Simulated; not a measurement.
# Cd2TeSe: structure and electronic properties, part 2 of 3

This session takes Cd2TeSe and sets out to relax cell and atoms, see whether it has a gap, which orbitals make up the states near it and how charge is shared, locate the band edges and the effective masses and measure the bulk modulus from energies at several volumes.

DFT r2SCAN, scalar-relativistic, plane waves, PAW.

### 5 Can this result be trusted?

The program finished normally. It gives a pressure of 5913 GPa and a largest force of 36.2 eV/Å, far from the sound run.

Lengths in ångström are taken as bohr, or scaled as if they were, so every distance is 0.53 of its value. The shortest distance in the input is 1.40 Å, between atoms 1 (Cd) and 4 (Se).

What to do: give the lengths in the unit that the input reads.

```csv
run,ending,energy change,pressure (GPa),gap (eV),force (eV/Å),cycles,time
step 3,converged,0,0.0,0.65,0.00,-,6.2 min
altered,converged,+90.96 eV/atom,5913.4,0.00,36.17,10,42 s
```

Changing the structure moves the energy by +90.96 eV/atom, and the pressure goes from 0.0 to 5913.4 GPa, the gap on the mesh closes (it was 0.65 eV) and the largest force goes from 0.00 to 36.17 eV/Å.

### 6 Electronic structure at the relaxed geometry

input.yaml reads:

```yaml
crystal:
  lattice:
    - [2.2439624496, 1.2955523243, 7.3297787767]
    - [-2.2439624496, 1.2955523243, 7.3297787767]
    - [0.0, -2.5911046486, 7.3297787767]
  atoms:
    - { symbol: Cd, position: [0.0052547207, 0.0052547207, 0.0052547207] }
    - { symbol: Cd, position: [0.4949069648, 0.4949069648, 0.4949069648] }
    - { symbol: Te, position: [0.6239354406, 0.6239354406, 0.6239354406] }
    - { symbol: Se, position: [0.1259038739, 0.1259038739, 0.1259038739] }
basis:
  ecutwfc: 500
kpoints:
  mp_grid: { grid: [9, 9, 9] }
  band_path:
    path:
      - [[0.0, 0.0, 0.0], [-0.5, -0.5, -0.5], [-0.5, -0.18749416, -0.81250584]]
      - [[-0.18749416, 0.18749416, -0.5], [0.0, 0.0, -0.5], [0.0, 0.0, 0.0], [0.0, 0.34374708, -0.34374708]]
      - [[-0.34374708, 0.0, -0.65625292], [-0.5, 0.0, -0.5], [0.0, 0.0, 0.0]]
    npoints: 14
hamiltonian:
  xc: r2scan
scf:
  occupations: { method: gaussian, width: 0.02 }
  n_extra_bands: 10
output:
  forces: true
  stress: true
  eigenvalues: true
  populations: true
  dos: { projected: true, de: 0.02, nscf_kmesh: { grid: [14, 14, 14] } }
  bader: true
```

Launch:

```console
$ dft run input.yaml --threads 1 --pin off --max-ram 2560MiB --backend cpu --events-out ev --progress --plain --runs-dir out
```

The log of the run:

```text
Warning: RAYON_NUM_THREADS=1 ignored (pool sized by the plan → 1); use --threads N
basis.fft_grid_basis auto: the FFT boxes are laid along the combinations [[1, 0, -1], [0, 1, -1], [0, 0, 1]] of the cell's own vectors, 4.488, 4.488 and 7.774 Å long. The dense box has 36×36×60 points. Along the cell's own vectors, as sized, it would have 60×60×60, 2.78 times as many. Of the 6 symmetry operations that the crystal satisfies within crystal.symmetry.tolerance (time reversal apart; of a slab, those that keep its plane) the dense box along the cell's own vectors carries 6, and the one as laid loses 4 of those. basis.fft_grid_basis: typed keeps the cell's own vectors: state it where this run's energies or levels are differenced outside the engine with another run's, or held beside a run that keeps those vectors.
scf.n_extra_bands = 10 over 36 filled bands (N_el = 72.0): the run solves 46 bands
Engine: dft, aarch64-unknown-linux-gnu
Pseudopotentials: kind: paw
Pseudopotential: Cd, paw, valence charge 20, recommended cutoff 500 eV (meta_gga), Cd.paw
Pseudopotential: Te, paw, valence charge 16, recommended cutoff 500 eV (meta_gga), Te.paw
Pseudopotential: Se, paw, valence charge 16, recommended cutoff 500 eV (meta_gga), Se.paw
Functional definition: r2SCAN
  parameter k0 = 0.174
  parameter k1 = 0.065
  parameter a1 = 4.9479
  exchange = r2scan_x(k0 = k0, k1 = k1, a1 = a1)
  correlation = r2scan_c
Crystal: 4 atoms, lattice volume = 127.854 Å³
Basis set: ecut = 500 eV, 3261 PW (Γ), FFT grids on a1−a3, a2−a3, a3, exchange–correlation on 144×144×240 points (64 copies of the dense FFT grid, shifted against one another)
Bands: 46, of which v1, the nominal top of the filled ones, is band 36 counted from 1 (35 counted from 0)
Symmetry: 6 space group operations
Space group: R3m (ITA 160), of the structure as read, at distance tolerance 5.0e-5 Å
k-points: 85 of 729 (time reversal used)
Non-local potential: Cd, projectors of the file, l = 0: 3, l = 1: 2, l = 2: 2, l = 3: 1
Non-local potential: Te, projectors of the file, l = 0: 2, l = 1: 2, l = 2: 2, l = 3: 2
Non-local potential: Se, projectors of the file, l = 0: 2, l = 1: 2, l = 2: 3, l = 3: 1
PAW form: soft (Blöchl's): semilocal exchange-correlation on the pseudo side does not see the compensation charge
PAW frozen core: Cd, regenerated for the run's functional (the file was generated under x = pbe(κ = 0.804, μ = 0.2195149727645171), c = pbe(β = 0.06672455060314922))
PAW frozen core: Te, regenerated for the run's functional (the file was generated under x = pbe(κ = 0.804, μ = 0.2195149727645171), c = pbe(β = 0.06672455060314922))
PAW frozen core: Se, regenerated for the run's functional (the file was generated under x = pbe(κ = 0.804, μ = 0.2195149727645171), c = pbe(β = 0.06672455060314922))
PAW one-centre angular grid: Cd, 590 points (default); XC on 160 Gauss nodes
PAW one-centre angular grid: Te, 590 points (default); XC on 160 Gauss nodes
PAW one-centre angular grid: Se, 590 points (default); XC on 160 Gauss nodes
Initial density: superposition of atomic densities (neutral atoms: chi_scale 0, normalization atom), corrected by the library's trained network
Initial wavefunctions: pseudopotential atomic-orbital guess
Functional: x = r2scan, c = r2scan; τ floored in thin density (d = 2e-4 eV/Å³)
SCF iter   1: F=—  HF=-29011.882720 eV  |F-HF|=—  |Δ(HF+E_count)|=         —  Δρ=4.81e-3  dr2=1.85e-2  dr2_τ=2.52e-2  ethr=1.77e-3  ⟨swp⟩=7.3  Hψ=16148  notcnv=0  defer=17
preconditioner: auto → Resta (q_TF=auto, 2.479 Å⁻¹)  ε∞=3.3  [insulator: Δε(μ)=0.611 eV  Ē_g=13.031 eV  σ=0.020 eV  W_gap=1.00  n_scr=28 (ndim 8)  ℏωp=19.7 eV  f_vac=0.203  D(μ)=0.00/eV (n_scr^D=0)  ε∞_Penn≈3.3]
SCF iter   2: F=—  HF=-29011.895650 eV  |F-HF|=—  |Δ(HF+E_count)|=   1.29e-2  Δρ=2.59e-3  dr2=4.13e-3  dr2_τ=8.75e-4  ethr=2.57e-5  ⟨swp⟩=2.9  Hψ=7816  notcnv=0  defer=288
SCF iter   3: F=—  HF=-29011.897709 eV  |F-HF|=—  |Δ(HF+E_count)|=   2.06e-3  Δρ=8.27e-4  dr2=7.24e-4  dr2_τ=5.08e-5  ethr=5.74e-6  ⟨swp⟩=2.0  Hψ=4686  notcnv=0  defer=288
SCF iter   4: F=—  HF=-29011.898001 eV  |F-HF|=—  |Δ(HF+E_count)|=   2.92e-4  Δρ=1.66e-4  dr2=4.75e-5  dr2_τ=2.10e-6  ethr=1.01e-6  ⟨swp⟩=2.0  Hψ=6244  notcnv=0  defer=288
SCF iter   5: F=—  HF=-29011.897993 eV  |F-HF|=—  |Δ(HF+E_count)|=   8.04e-6  Δρ=6.10e-5  dr2=6.82e-6  dr2_τ=1.47e-7  ethr=6.60e-8  ⟨swp⟩=2.0  Hψ=6002  notcnv=0  defer=288
SCF iter   6: F=—  HF=-29011.897996 eV  |F-HF|=—  |Δ(HF+E_count)|=   2.76e-6  Δρ=2.22e-5  dr2=6.51e-7  dr2_τ=2.48e-8  ethr=9.47e-9  ⟨swp⟩=2.0  Hψ=5092  notcnv=0  defer=288
SCF iter   7: F=-29011.897996 eV  HF=-29011.897996 eV  |F-HF|=1.25e-8  |Δ(HF+E_count)|=   1.54e-7  Δρ=6.49e-6  dr2=6.52e-8  dr2_τ=2.09e-9  ethr=1.39e-10  ⟨swp⟩=10.6  Hψ=19817  notcnv=0
SCF 1 converged in 7 iterations: F = -29011.897996 eV  dr2 = 6.52e-8
NSCF: frozen V_eff on 101 k-points
NSCF: frozen V_eff on 288 k-points
SCF converged after 7 iterations
Free energy (F): -29011.897996 eV
Harris-Foulkes:  -29011.897996 eV  (|F-HF|=1.25e-8)
Internal energy: -29011.897996 eV  (E = F + TS)
E sigma→0 (E₀):  -29011.897996 eV
Fermi energy:    7.342006 eV
--- Per-component energies (eV) ---
  E_band       = -1780.188974
  E_kinetic    = 1309.222295
  E_local      = -11983.348995  (includes V_loc(G=0)·N_el)
  E_nonlocal   = -836.173001
  E_hartree    = 5850.261722
  E_xc         = -549.679821
  E_vxc        = -708.695863  (∫ρ·V_xc dr)
  E_paw        = -14824.552823  (= ΣΔE_a)
  E_vpaw       = -1308.480025  (= ΣTr[D̂ρ^β])
  E_aug_tail   = -0.000234  (compensation charges beyond the density's cutoff)
  E_vtau       = 46.748831  (kinetic-family band-sum trace: ∫τ·v_τ [+ j·A + Jᵃ·Aᵃ] dr)
  E_ewald      = -7975.017683
  E_core_change = -2.609456  (= ΣΔE_core)
  E_smearing   = -0.000000  (= −TS)
  E_closure    = 0.000000  (closes the sum)
  Σ components = -29011.897996   (vs F -29011.897996, Δ=0.00e0)
--- Forces (eV/Å), atoms counted from 1 ---
  atom   1  Cd     0.00000000    -0.00000000     0.00215678
  atom   2  Cd     0.00000000    -0.00000000     0.00102287
  atom   3  Te     0.00000000     0.00000000    -0.00367262
  atom   4  Se     0.00000000     0.00000000     0.00048543
  max |Σ_I F_I| component: 7.54e-6 eV/Å
--- Stress (GPa, compression-positive) ---
        0.005836       0.000000       0.000000
        0.000000       0.005836      -0.000000
        0.000000      -0.000000       0.002136
  P = ⅓ Tr σ = 0.0046 GPa (0.046 kbar)
--- Band table (eV; the first three rows and the last of 85) ---
  k-point 0: bands = ["-97.9231", "-97.7840", "-58.0927", "-58.0752", "-58.0752", "-57.9433", "-57.9433", "-57.9273", "-40.8021", "-40.8021", "-40.7905", "-40.7901", "-40.7901", "-29.6427", "-29.6349", "-29.6349", "-29.6182", "-29.6182", "-6.0474", "-4.2015", "-1.5644", "-1.5644", "-1.5337", "-1.4160", "-1.4160", "-1.2795", "-1.2795", "-1.1602", "-1.1602", "-0.9177", "2.5084", "5.8515", "5.8515", "6.7183", "7.0183", "7.0183", "7.6652", "9.5855", "12.5255", "12.5255", "12.5527", "13.0340", "13.0340", "14.3665", "15.6292", "16.3903"]
  k-point 1: bands = ["-97.9231", "-97.7840", "-58.0927", "-58.0752", "-58.0752", "-57.9433", "-57.9433", "-57.9273", "-40.8021", "-40.8021", "-40.7905", "-40.7901", "-40.7901", "-29.6426", "-29.6349", "-29.6349", "-29.6182", "-29.6181", "-6.0231", "-4.1691", "-1.5506", "-1.5420", "-1.5226", "-1.4039", "-1.4025", "-1.2822", "-1.2795", "-1.1679", "-1.1605", "-0.8949", "2.5889", "5.3285", "5.7535", "6.2046", "6.6120", "6.8537", "8.3967", "10.1311", "12.2025", "12.5939", "12.7746", "12.7936", "13.3116", "14.5111", "16.1591", "16.4021"]
  k-point 2: bands = ["-97.9231", "-97.7840", "-58.0927", "-58.0752", "-58.0752", "-57.9433", "-57.9433", "-57.9273", "-40.8021", "-40.8021", "-40.7905", "-40.7901", "-40.7901", "-29.6425", "-29.6350", "-29.6349", "-29.6182", "-29.6179", "-5.9616", "-4.0867", "-1.5157", "-1.5106", "-1.4652", "-1.3743", "-1.3627", "-1.2801", "-1.2791", "-1.1809", "-1.1593", "-0.8339", "2.7796", "4.4813", "5.0655", "5.5229", "6.2697", "6.4817", "9.3485", "10.7291", "11.7643", "12.3732", "13.3239", "13.3354", "14.0278", "14.2963", "15.3489", "16.3451"]
  k-point 84: bands = ["-97.9231", "-97.7840", "-58.0927", "-58.0752", "-58.0752", "-57.9433", "-57.9433", "-57.9273", "-40.8021", "-40.8021", "-40.7905", "-40.7901", "-40.7901", "-29.6426", "-29.6349", "-29.6349", "-29.6182", "-29.6181", "-6.0087", "-4.1808", "-1.5386", "-1.5380", "-1.4175", "-1.4019", "-1.3524", "-1.2929", "-1.2912", "-1.2438", "-1.1629", "-1.1563", "4.0008", "4.2165", "5.6126", "5.8179", "6.3845", "6.7515", "9.2926", "10.3543", "11.8450", "12.4675", "13.0620", "13.0988", "13.5262", "13.5471", "15.5235", "15.8416"]
--- Löwdin populations: 4 sites ---
  site symbol       q [e]
     0     Cd     18.7992
     1     Cd     18.7649
     2     Te     16.9828
     3     Se     17.0738
  spilling = 0.005268 (of n_electrons = 72.000000)
--- Bader charges: 4 sites ---
  site symbol  charge [e]  shift [e]
     0     Cd      0.6467     0.0019
     1     Cd      0.7876     0.0018
     2     Te     -0.6147     0.0015
     3     Se     -0.8195     0.0022
  estimated error of the sums over rays = 3.9e-4 e
```

It took 7.2 min on 1 thread of an Arm CPU, shared host; peak memory 1.5 GiB.

By site:

```csv
atom,Löwdin electrons,Bader charge (e),Bader volume (Å³)
Cd1,18.80,+0.65,23.5
Cd2,18.76,+0.79,23.9
Te3,16.98,-0.61,43.6
Se4,17.07,-0.82,36.8
```

The Löwdin counts miss 0.38 of the 72 electrons, which the atomic orbitals do not span, so they are no charges.

bands.tsv at the labelled points (eV, zero at the valence-band top; the bands nearest the gap):

```tsv
point	band 33	band 34	band 35	band 36	band 37	band 38	band 39	band 40
Γ	-1.17	-0.30	0.00	0.00	0.65	2.57	5.51	5.51
T	-1.07	-1.07	-0.16	-0.16	1.84	2.86	5.25	5.93
H2	-2.77	-2.37	-1.73	-1.42	3.55	3.76	4.77	5.71
H0	-2.77	-2.37	-1.73	-1.42	3.55	3.76	4.77	5.71
L	-2.32	-2.08	-1.89	-1.16	3.24	3.64	4.65	5.09
Γ	-1.17	-0.30	0.00	0.00	0.65	2.57	5.51	5.51
S0	-2.84	-2.35	-1.76	-1.43	3.51	4.01	4.78	5.56
S2	-2.84	-2.35	-1.76	-1.43	3.51	4.01	4.78	5.56
F	-2.13	-2.04	-0.94	-0.83	2.19	3.04	3.28	5.99
Γ	-1.17	-0.30	0.00	0.00	0.65	2.57	5.51	5.51
```

Highest filled and lowest empty level along the path:

```
distance (1/Å)  highest filled (eV)  lowest empty (eV)
          0.00                 0.00               0.65
          0.12                -0.03               1.05
          0.24                -0.09               1.54
          0.37                -0.15               1.81
          0.55                -0.21               2.07
          0.80                -0.71               3.09
          1.05                -1.34               3.35
          1.30                -1.42               3.55
          1.42                -1.48               3.87
          1.57                -1.49               4.01
          1.72                -1.27               3.44
          1.89                -1.14               3.23
          2.12                -0.87               2.95
          2.36                -0.38               1.97
          2.59                -0.02               0.78
          2.86                -0.17               1.48
          3.13                -0.56               2.81
          3.41                -1.09               3.61
          3.61                -1.43               3.51
          3.74                -1.28               3.24
          3.86                -1.07               2.72
          3.99                -0.91               2.26
          4.17                -0.80               2.21
          4.42                -0.55               2.23
          4.66                -0.19               1.62
          4.91                 0.00               0.65
```

Counts of states by energy window (eV from the valence-band top), total and by projection:

```
from  to  total  Cd 5s  Cd 4d  Te 5p  Se 4p
  -8  -7   2.30   0.03   2.00   0.01   0.01
  -7  -6   0.00   0.00   0.00   0.00   0.00
  -6  -5   0.00   0.00   0.00   0.00   0.00
  -5  -4   2.06   0.67   0.03   0.56   0.74
  -4  -3   1.42   0.38   0.05   0.42   0.47
  -3  -2   2.72   0.11   0.08   0.84   1.55
  -2  -1   4.11   0.06   0.14   1.89   1.83
  -1   0   1.68   0.01   0.06   1.19   0.35
   0   1   0.00   0.00   0.00   0.00   0.00
   1   2   0.13   0.07   0.00   0.01   0.02
   2   3   0.91   0.47   0.00   0.09   0.14
   3   4   2.92   1.08   0.01   0.36   0.31
   4   5   1.92   0.34   0.00   0.15   0.13
   5   6   2.62   0.12   0.00   0.08   0.05
```

Below -8 eV lie 58 or so more states.

### 7 Seeking the band edges over the whole zone

input.yaml reads:

```yaml
crystal:
  lattice:
    - [2.2439624496, 1.2955523243, 7.3297787767]
    - [-2.2439624496, 1.2955523243, 7.3297787767]
    - [0.0, -2.5911046486, 7.3297787767]
  atoms:
    - { symbol: Cd, position: [0.0052547207, 0.0052547207, 0.0052547207] }
    - { symbol: Cd, position: [0.4949069648, 0.4949069648, 0.4949069648] }
    - { symbol: Te, position: [0.6239354406, 0.6239354406, 0.6239354406] }
    - { symbol: Se, position: [0.1259038739, 0.1259038739, 0.1259038739] }
basis:
  ecutwfc: 500
kpoints:
  mp_grid: { grid: [9, 9, 9] }
  band_path: { path: [VBM, CBM], npoints: 2 }
hamiltonian:
  xc: r2scan
scf:
  occupations: { method: gaussian, width: 0.02 }
output:
  forces: false
  stress: false
  eigenvalues: true
checkpoint:
  read: start.run
  write: ck
  compress: false
  write_wavefunctions: false
  write_every: 100000
```

Launch:

```console
$ dft run input.yaml --threads 1 --pin off --max-ram 2560MiB --backend cpu --events-out ev --progress --plain --runs-dir out
```

The log of the run, shortened:

```text
Warning: RAYON_NUM_THREADS=1 ignored (pool sized by the plan → 1); use --threads N
[...]
[... 5 set-up lines as earlier in the session ...]
[...]
Crystal: 4 atoms, lattice volume = 127.854 Å³
[...]
NSCF: frozen V_eff on 32 k-points
NSCF: frozen V_eff on 32 k-points
NSCF: frozen V_eff on 25 k-points
NSCF: frozen V_eff on 4 k-points
NSCF: frozen V_eff on 3 k-points
NSCF: frozen V_eff on 3 k-points
NSCF: frozen V_eff on 3 k-points
NSCF: frozen V_eff on 3 k-points
NSCF: frozen V_eff on 3 k-points
SCF converged after 3 iterations
Free energy (F): -29011.897996 eV
[...]
E sigma→0 (E₀):  -29011.897996 eV
Fermi energy:    7.341941 eV
[...]
--- Band table (eV; the first three rows and the last of 85) ---
[...]
```

Run time: 2 min. Hardware: 1 thread of an Arm CPU, shared host; peak memory 0.86 GiB.

start.run is the saved state of the run that this one goes on from.

### 8 Eigenvalues a small step from each edge

Changes to input.yaml since step 7:

```diff
@@ -14,3 +14,2 @@
   mp_grid: { grid: [9, 9, 9] }
-  band_path: { path: [VBM, CBM], npoints: 2 }
 hamiltonian:
@@ -23,2 +22,35 @@
   eigenvalues: true
+  eigenstates:
+    kpoints:
+      - [0.0, 0.0, 0.0]
+      - [0.007142754, -0.007142754, 0.0]
+      - [-0.007142754, 0.007142754, 0.0]
+      - [0.004123871, 0.004123871, -0.008247742]
+      - [-0.004123871, -0.004123871, 0.008247742]
+      - [0.02333141, 0.02333141, 0.02333141]
+      - [-0.02333141, -0.02333141, -0.02333141]
+      - [0.007966707, -0.002134673, -0.005832034]
+      - [-0.007966707, 0.002134673, 0.005832034]
+      - [0.021548489, 0.011447109, 0.016497799]
+      - [-0.021548489, -0.011447109, -0.016497799]
+      - [0.019413816, 0.019413816, 0.010665764]
+      - [-0.019413816, -0.019413816, -0.010665764]
+      - [0.019975185, 0.011727443, 0.00870856]
+      - [-0.019975185, -0.011727443, -0.00870856]
+      - [0.0, 0.0, 0.0]
+      - [0.007142754, -0.007142754, 0.0]
+      - [-0.007142754, 0.007142754, 0.0]
+      - [0.004123871, 0.004123871, -0.008247742]
+      - [-0.004123871, -0.004123871, 0.008247742]
+      - [0.02333141, 0.02333141, 0.02333141]
+      - [-0.02333141, -0.02333141, -0.02333141]
+      - [0.007966707, -0.002134673, -0.005832034]
+      - [-0.007966707, 0.002134673, 0.005832034]
+      - [0.021548489, 0.011447109, 0.016497799]
+      - [-0.021548489, -0.011447109, -0.016497799]
+      - [0.019413816, 0.019413816, 0.010665764]
+      - [-0.019413816, -0.019413816, -0.010665764]
+      - [0.019975185, 0.011727443, 0.00870856]
+      - [-0.019975185, -0.011727443, -0.00870856]
+    e_range: [-2.146946, 2.146946]
 checkpoint:
```

Launch:

```console
$ dft run input.yaml --threads 1 --pin off --max-ram 2560MiB --backend cpu --events-out ev --progress --plain --runs-dir out
```

The log of the run, shortened:

```text
[...]
NSCF: frozen V_eff on 30 k-points
SCF converged after 3 iterations
Free energy (F): -29011.897996 eV
[...]
E sigma→0 (E₀):  -29011.897996 eV
Fermi energy:    7.341941 eV
[...]
--- Band table (eV; the first three rows and the last of 85) ---
[...]
```

Run time: 1.7 min. Hardware: 1 thread of an Arm CPU, shared host; peak memory 0.86 GiB.

The search puts the valence top at k = (0.000, 0.000, 0.000) and the conduction bottom at (0.000, 0.000, 0.000), 0.65 eV apart.

Curvature masses (electron masses; step 0.02 1/Å; n/a where the band is flat or the point is no extremum):

```csv
carrier,band,x,y,z,[110],[101],[011],[111]
hole,36,0.78,0.78,1.89,0.78,1.14,2.00,0.77
hole,35,0.08,0.08,1.89,0.08,0.16,0.15,0.12
electron,37,0.09,0.09,0.09,0.09,0.09,0.09,0.09
```

Spin-orbit coupling is left out. With atoms this heavy it splits and remixes the bands at the edges, so these masses, of holes above all, would change.

[end of part 2 of 3]
